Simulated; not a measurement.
How much do the gradients of SiC with vanadium replacing Si depend on the method?

Cell: a supercell of SiC (zinc blende type, F-43m) built from a Materials Project structure (computed, not necessarily an observed phase), with the ions relaxed around the defect (PBE).

Space group F-43m (No. 216); a = 13.0620 Å.

| site | Wyckoff | site symmetry | x | y | z |
| --- | --- | --- | --- | --- | --- |
| V | 4d | -43m | 0.2500 | 0.7500 | 0.2500 |
| Si2 | 48h | ..m | 0.4176 | 0.7515 | 0.4176 |
| Si5 | 16e | .3m | 0.5836 | 0.5836 | 0.4164 |
| Si9 | 16e | .3m | 0.9167 | 0.4167 | 0.5833 |
| Si15 | 24g | 2.mm | 0.7500 | 0.4163 | 0.7500 |
| C28 | 4a | -43m | 0.0000 | 0.0000 | 0.0000 |
| C29 | 48h | ..m | 0.1667 | 0.0002 | 0.1667 |
| C32 | 16e | .3m | 0.3348 | 0.8348 | 0.1652 |
| C36 | 16e | .3m | 0.6667 | 0.6667 | 0.3333 |
| C42 | 24f | 2.mm | 0.5000 | 0.6665 | 0.5000 |

One atom of each set is listed; the run and its k-mesh use a cell of 54 atoms with edges of 9.24, 9.24, 9.24 Å.

First run. The numbers come from a DFT calculation (PBE, plane waves and PAW, scalar-relativistic, 420 eV cutoff, Γ-centred 3×3×3 k-points, Fermi–Dirac smearing 0.01 eV, cell charge +1).

```csv
site,V_zz (10²¹ V/m²),η
V,0.00,–
Si2,1.66,0.12
Si5,-0.23,0.00
Si9,-0.13,0.00
Si15,-0.22,0.60
C29,0.061,1.00
C32,-0.68,0.00
C36,-0.020,0.00
C42,0.29,0.59
```

Second run. The same atoms and settings, except that the functional is r2SCAN and the cutoff is 500 eV.

(1) What does the second run give?

## Answers

(1) 

```csv
site,V_zz,η,change of V_zz
V,0.00,–,0.00
Si2,1.63,0.10,-0.03
Si5,-0.23,0.00,0.00
Si9,-0.13,0.00,0.00
Si15,-0.23,0.64,-0.01
C29,0.060,0.87,0.00
C32,-0.53,0.00,+0.15
C36,-0.020,0.00,0.00
C42,0.29,0.61,0.00
```

The largest change of V_zz is on C32, from -0.68 to -0.53. In per cent, |V_zz| changes by -2 on Si, -23 on C (all sites that start above 0.5). Other sites without a gradient aren't listed.

The defect repeats with the cell of 54 atoms, so it feels its images: sites between two images don't show the values beside a lone defect, and zeros or small values of η there can come from the images' arrangement. The relaxation keeps the site symmetry -43m of the start, so the impurity can't leave its site; a start off the site could end lower. A uniform background compensates the cell's charge.
For the first run: The cell keeps the host's lattice, where the PBE pressure is 6 GPa (in a charged cell this depends on the convention for the mean potential).

Run times: of two timed runs behind this (inputs of 54 atoms), the shorter needed 2.4 min of wall time and the longer 2.9 min, on one thread of Arm Neoverse V2. Launch command: `dft run input.yaml --threads 1 --pin off --max-ram 3072MiB --backend cpu --events-out ev --progress --plain --runs-dir out`. The machines were shared, so the times are rough. The program was a development build.
